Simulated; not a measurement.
**CuTe2Br: the band gap up the ladder of functionals**

The task here is to estimate one member of a computed series from the others.

Program: an electronic-structure code. PAW datasets, plane waves. Calculated at 0 K for a non-magnetic cell.

### The system as given

The cell was relaxed beforehand with r2SCAN+rVV10.

The symmetry is P2_1/c (No. 14, monoclinic); conventional cell a = 8.353 Å, b = 5.018 Å, c = 12.306 Å, β = 116.7°, 28.79 Å³ an atom. Cu has 2 Br at 2.46 Å and 2 Te at 2.52–2.53 Å; Te has 1 Cu at 2.52 Å and 2 Te at 2.75–2.84 Å; Te has 1 Cu at 2.53 Å and 2 Te at 2.75–2.84 Å; Br has 2 Cu at 2.46 Å.

Structure file:

```cif
data_structure
_symmetry_space_group_name_H-M 'P2_1/c'
_symmetry_Int_Tables_number 14
_cell_length_a 8.3527
_cell_length_b 5.0176
_cell_length_c 12.3063
_cell_angle_alpha 90.000
_cell_angle_beta 116.743
_cell_angle_gamma 90.000
_cell_volume 460.59
loop_
_atom_site_label
_atom_site_type_symbol
_atom_site_symmetry_multiplicity
_atom_site_Wyckoff_symbol
_atom_site_fract_x
_atom_site_fract_y
_atom_site_fract_z
_atom_site_occupancy
Cu1 Cu 4 e 0.81825 0.14881 0.24988 1
Te1 Te 4 e 0.72746 0.00523 0.86055 1
Te2 Te 4 e 0.58154 0.79883 0.14267 1
Br1 Br 4 e 0.90949 0.09920 0.61589 1
```

Set-up of the first run:

File input.yaml:

```yaml
crystal:
  lattice:
    - [8.3526126501, 0.0, -0.0396424936]
    - [0.0, 5.0175762421, 0.0]
    - [-5.4855338721, 0.0, 11.0160288687]
  atoms:
    - { symbol: Cu, position: [0.8182472328, 0.1488101518, 0.2498825963] }
    - { symbol: Cu, position: [0.1817527672, 0.6488101518, 0.2501174037] }
    - { symbol: Cu, position: [0.1817527672, 0.8511898482, 0.7501174037] }
    - { symbol: Cu, position: [0.8182472328, 0.3511898482, 0.7498825963] }
    - { symbol: Te, position: [0.7274575193, 0.005229005, 0.8605468992] }
    - { symbol: Te, position: [0.5815391412, 0.7988309659, 0.1426699995] }
    - { symbol: Te, position: [0.5815391412, 0.7011690341, 0.6426699995] }
    - { symbol: Te, position: [0.4184608588, 0.2011690341, 0.8573300005] }
    - { symbol: Te, position: [0.2725424807, 0.505229005, 0.6394531008] }
    - { symbol: Te, position: [0.2725424807, 0.994770995, 0.1394531008] }
    - { symbol: Te, position: [0.7274575193, 0.494770995, 0.3605468992] }
    - { symbol: Te, position: [0.4184608588, 0.2988309659, 0.3573300005] }
    - { symbol: Br, position: [0.9094902032, 0.0992049339, 0.6158878382] }
    - { symbol: Br, position: [0.9094902032, 0.4007950661, 0.1158878382] }
    - { symbol: Br, position: [0.0905097968, 0.9007950661, 0.3841121618] }
    - { symbol: Br, position: [0.0905097968, 0.5992049339, 0.8841121618] }
kpoints:
  mp_grid: { grid: [4, 6, 2] }
  band_path:
    path:
      - [0.0, 0.0, 0.0]
      - [0.0, 0.5, 0.0]
      - [1.442816495818e-19, 0.5, 0.5]
      - [1.442816495818e-19, 0.0, 0.5]
      - [0.0, 0.0, 0.0]
      - [-0.5, 0.0, 0.5]
      - [-0.5, 0.5, 0.5]
      - [0.0, 0.5, 0.0]
      - [-0.5, 0.5, -1.445517851747e-16]
      - [-0.5, 0.0, -1.445517851747e-16]
      - [0.0, 0.0, 0.0]
    npoints: 10
hamiltonian:
  xc: pbe
scf:
  occupations: { method: fermi_dirac, width: 0.02 }
  n_extra_bands: 8
output:
  forces: true
  stress: true
  eigenvalues: true
```

Steps of the session up to this table: PBE band path; Single point with r2SCAN; HSE06; PBE+SOC; PBE0.

One table of the session follows, with a row left open; its other results are not shown here.

```
  level  gap (eV)
    PBE      0.59
 r2SCAN      0.71
  HSE06      1.29
PBE+SOC         ?
   PBE0      1.95
```

Estimate the missing values for PBE+SOC.

The run gave: gap (eV): 0.57. In the column «gap (eV)» it is the lowest.

Meshes: PBE 4×6×2, r2SCAN 4×6×2, HSE06 2×4×2, PBE+SOC 4×6×2, PBE0 2×4×2

PBE+SOC gives the least gap, 0.57 eV, and PBE0 the largest, 1.95 eV. PBE reaches 46 % of the HSE06 value, and r2SCAN 55 %. PBE0 lies 0.66 eV above HSE06, which differs from it by screening the long-range exchange.

Limits of these values: Warnings in the runs' records: stress scf threshold loose, stress exchange threshold loose.

Cost: 5 timed runs behind this (inputs of 16 atoms) took 9.8 s to 3.8 min of wall time each (median 27 s), on one NVIDIA H100 GPU, with 2 threads of AMD EPYC 7R13 (Zen 3). Among them: r2SCAN single point, 9.8 s; PBE band structure, 27 s; HSE06 single point, 2.7 min; PBE0 single point, 3.8 min. The times give a sense of scale, and aren't a controlled comparison. The hosts were shared, so the times are rough. The program was a development build.
